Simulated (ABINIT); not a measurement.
# Mg2Ge: band structure with r2SCAN

The system is Mg2Ge.

```
CELL_PARAMETERS angstrom
0.00000 3.18900 3.18900
3.18900 0.00000 3.18900
3.18900 3.18900 0.00000
ATOMIC_POSITIONS crystal
Ge 0.00000 0.00000 0.00000
Mg 0.75000 0.75000 0.75000
Mg 0.25000 0.25000 0.25000
```

| Item | Value |
| --- | --- |
| Program | ABINIT 10.8.3 (patched build) |
| Task | band structure |
| Functional | r2SCAN |
| Potentials or basis | JTH PAW PBE v2.0 |
| Cutoff | 707 eV |
| k mesh | 7 × 7 × 7 |
| Occupations | fermi-dirac, width 0.05 eV |
| Spin | no spin polarisation |
| Fine-grid cutoff | 1306.15 eV |

```json
{
 "Pressure": "-0.3 GPa",
 "Band gap on the k mesh": "0.59 eV, indirect (least direct gap 1.63 eV)",
 "Band gap along the path": "0.45 eV, indirect (least direct gap 1.63 eV)",
 "Valence electrons inside the program's atomic spheres": "Ge 12.46; Mg 8.20"
}
```

Levels at the corners of the path, in eV from the valence-band top:
| point | band 15 | band 16 | band 17 | band 18 | band 19 | band 20 |
| --- | --- | --- | --- | --- | --- | --- |
| Γ | 0.00 | 0.00 | 0.00 | 1.63 | 3.20 | 3.20 |
| X | -4.61 | -2.08 | -2.08 | 0.45 | 1.01 | 8.66 |
| W | -3.73 | -3.73 | -2.75 | 3.12 | 4.24 | 4.31 |
| K | -4.16 | -3.57 | -1.73 | 1.09 | 3.58 | 6.64 |
| Γ | 0.00 | 0.00 | 0.00 | 1.63 | 3.20 | 3.20 |
| L | -4.96 | -0.76 | -0.76 | 1.55 | 3.12 | 3.12 |
| U | -4.16 | -3.57 | -1.73 | 1.09 | 3.58 | 6.64 |
| W | -3.73 | -3.73 | -2.75 | 3.12 | 4.24 | 4.31 |
| L | -4.96 | -0.76 | -0.76 | 1.55 | 3.12 | 3.12 |
| K | -4.16 | -3.57 | -1.73 | 1.09 | 3.58 | 6.64 |

Wall time 15 min on 1 thread of Intel(R) Xeon(R) Platinum 8259CL CPU @ 2.50GHz (Skylake/Cascade Lake), with other jobs on the host, peak memory 0.27 GiB.

Caveat: the PAW data sets were made with another functional, which shifts forces and pressure a little; the mesh misses the band edges, which the band path finds closer together. r2SCAN opens gaps a little over a GGA but as a rule still falls short of measured ones.
